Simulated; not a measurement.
# TaN (P-6m2): notebook, part 2 of 2

Earlier steps stand in the parts before.

### Step 4. Density of states, PBE+D4, spin-orbit coupling, no magnetisation (atoms moved at random, drawn with an rms of 0.02 Å)

Input file input.yaml:

```yaml
crystal:
  lattice:
    - [2.938, 0.0, 0.0]
    - [-1.469, 2.5443826363, 0.0]
    - [0.0, 0.0, 2.883]
  atoms:
    - { symbol: Ta, position: [-0.003807, -0.001028, 0.49762] }
    - { symbol: "N", position: [0.661378, 0.334418, 0.005286] }
hamiltonian:
  xc: pbe
  pseudopotentials: { kind: paw_fr }
  dispersion: d4
magnetization:
  noncollinear: true
  spin_orbit: true
kpoints:
  mp_grid: { grid: [8, 8, 7] }
scf:
  occupations: { method: gaussian, width: 0.01 }
  n_extra_bands: 6
output:
  forces: true
  stress: true
  eigenvalues: true
  dos: { projected: false, de: 0.05, nscf_kmesh: { grid: [12, 12, 11] } }
```

Potentials or basis: built-in PAW.

Command:

```
$ dft run input.yaml --threads 1 --pin off --max-ram 2560MiB --backend cpu --events-out ev --progress --plain --runs-dir out
```

The program printed:

```text
Warning: RAYON_NUM_THREADS=1 ignored (pool sized by the plan → 1); use --threads N
scf.n_extra_bands = 6 over 18 filled bands (N_el = 18.0): the run solves 24 bands
Engine: dft, x86_64-unknown-linux-gnu
Pseudopotentials: kind: paw_fr
Pseudopotential: Ta, paw_fr, valence charge 13, recommended cutoff 420 eV (normal), Ta.paw#standard-fr
Pseudopotential: N, paw_fr, valence charge 5, recommended cutoff 420 eV (normal), N.paw#standard-fr
Functional definition: PBE
  parameter kappa = 0.804
  parameter beta = 0.06672455060314922
[... 50 lines left out ...]
  E_aug_tail   = 0.000200  (compensation charges beyond the density's cutoff)
  E_ewald      = -1673.949942
  E_disp       = -0.620197  (pairwise vdW)
  E_smearing   = -0.000025  (= −TS)
  E_closure    = 0.000000  (closes the sum)
  Σ components = -10341.693855   (vs F -10341.693855, Δ=0.00e0)
--- Forces (eV/Å), atoms counted from 1 ---
  atom   1  Ta    -0.09412868     0.06655694     0.31233557
  atom   2  N      0.09412696    -0.06655545    -0.31229410
  max |Σ_I F_I| component: 4.15e-5 eV/Å
--- Stress (GPa, compression-positive) ---
       -0.649102       0.070016      -0.058719
        0.070016      -0.565646       0.042235
       -0.058719       0.042236      -0.052369
  P = ⅓ Tr σ = -0.4224 GPa (-4.224 kbar)
--- Band table (eV; the first three rows and the last of 226) ---
  k-point 0: bands = ["-48.0579", "-48.0579", "-20.7294", "-20.7294", "-11.9882", "-11.9882", "-11.7921", "-11.7921", "2.4827", "2.4827", "15.6092", "15.6092", "15.7174", "15.7174", "16.0235", "16.0235", "17.3158", "17.3158", "22.4400", "22.4400", "23.5871", "23.5871", "23.9528", "23.9528"]
  k-point 1: bands = ["-48.0483", "-48.0483", "-20.7609", "-20.7606", "-12.1396", "-12.1386", "-11.7732", "-11.7732", "2.8938", "2.8957", "14.7537", "14.7541", "15.7457", "15.8143", "15.8737", "15.8771", "18.3846", "18.3898", "21.9170", "22.2507", "22.2665", "22.4178", "23.1285", "23.1338"]
  k-point 2: bands = ["-48.0266", "-48.0266", "-20.8337", "-20.8333", "-12.4529", "-12.4517", "-11.7305", "-11.7305", "3.9128", "3.9154", "12.7334", "12.7349", "16.1080", "16.1999", "16.2101", "16.2465", "20.4037", "20.4292", "20.4326", "20.8829", "20.9509", "20.9685", "24.5259", "24.5600"]
  k-point 225: bands = ["-47.9343", "-47.9343", "-21.0726", "-21.0712", "-12.8559", "-12.8461", "-12.2510", "-12.2476", "4.4613", "4.5120", "12.6102", "12.7964", "14.0078", "14.3773", "14.6257", "14.6321", "19.7407", "19.8526", "23.9017", "24.1965", "25.4792", "25.6216", "26.0171", "26.4252"]
```

It took 28 s on 1 thread of INTEL XEON PLATINUM 8581C at 2.30GHz (Emerald Rapids), shared host; peak memory 0.65 GiB.

Results:

```yaml
Free_energy: -10341.6939 eV
Pressure: -0.4 GPa
Largest_force: 0.333 eV/Å
Band_gap_on_the_k_mesh: 0.00 eV, direct
```

Forces on the atoms (eV/Å):
```
Ta  -0.094  0.067  0.312
N    0.094 -0.067 -0.312
```

Stress tensor (GPa, compression positive):
```
-0.65  0.07 -0.06
 0.07 -0.57  0.04
-0.06  0.04 -0.05
```

Levels at points of the mesh, in eV from the valence-band top:
| k point | band 15 | band 16 | band 17 | band 18 | band 19 | band 20 | band 21 | band 22 |
| --- | --- | --- | --- | --- | --- | --- | --- | --- |
| (0.00, 0.00, 0.00) | -4.41 | -4.41 | -3.11 | -3.11 | 2.01 | 2.01 | 3.16 | 3.16 |
| (0.00, -0.50, 0.00) | -3.69 | -3.69 | -3.35 | -3.35 | 2.86 | 2.86 | 3.77 | 3.77 |
| (-0.50, 0.00, 0.00) | -3.70 | -3.70 | -3.34 | -3.34 | 2.86 | 2.86 | 3.77 | 3.77 |
| (-0.50, -0.50, 0.00) | -3.68 | -3.68 | -3.37 | -3.37 | 2.85 | 2.85 | 3.77 | 3.77 |

States per cell in windows of 0.5 eV (zero at the valence-band top; states under -8 eV left out):
```csv
from (eV),total
-8.0,0.93
-7.5,0.47
-7.0,0.38
-6.5,0.49
-6.0,0.65
-5.5,0.88
-5.0,0.97
-4.5,0.75
-4.0,0.09
-3.5,0.09
-3.0,0.22
-2.5,0.28
-2.0,0.63
-1.5,0.48
-1.0,0.28
-0.5,0.01
0.0,0.06
0.5,0.11
1.0,0.34
1.5,0.52
2.0,0.61
2.5,0.77
3.0,0.75
3.5,0.83
4.0,0.92
4.5,0.59
5.0,0.28
5.5,0.18
6.0,0.04
6.5,0.01
7.0,0.00
7.5,0.00
```

Caveat: odd divisions of the mesh miss points on the zone boundary, where band edges often lie, so the gap on the mesh can be too wide; the pressure holds a Pulay correction of +0.5 GPa for the finite cutoff. A k mesh can miss the band edges.

### Step 5. The reference run

An earlier run on the cell as given: functional PBE; potentials or basis built-in PAW; cutoff 420 eV (not typed: the program's choice for these potentials); k mesh 10 × 10 × 9; occupations fermi-dirac, width 0.05 eV; no spin polarisation.

* Pressure: 4.7 GPa
* Band gap on the k mesh: none (metal or under the smearing width)

### Step 6. Summary

```csv
task,level,potentials or basis,spin,cell,k mesh,cutoff (eV),smearing,gap on the mesh (eV),pressure (GPa)
density of states,PBEsol,PseudoDojo stringent (PBEsol files),"collinear, ferromagnetic start",cell strained at random at fixed volume,8 × 8 × 7,1796,gaussian 0.02 eV,0.23,-5.4
density of states,PBE+D4,built-in PAW,"SOC, no magnetisation","atoms moved at random, drawn with an rms of 0.02 Å",8 × 8 × 7,420,gaussian 0.01 eV,0.00,-0.4
single point,PBE,built-in PAW,off,as given,10 × 10 × 9,420,fermi-dirac 0.05 eV,none,4.7
```

Caveats: odd divisions of the mesh miss points on the zone boundary, where band edges often lie, so the gap on the mesh can be too wide (some runs); spin-orbit coupling is left out, which moves the levels of the heavy elements (some runs); the starting moments weren't kept (some runs).

Total energies depend on the potentials used, so only differences within one code and one set of settings carry meaning.
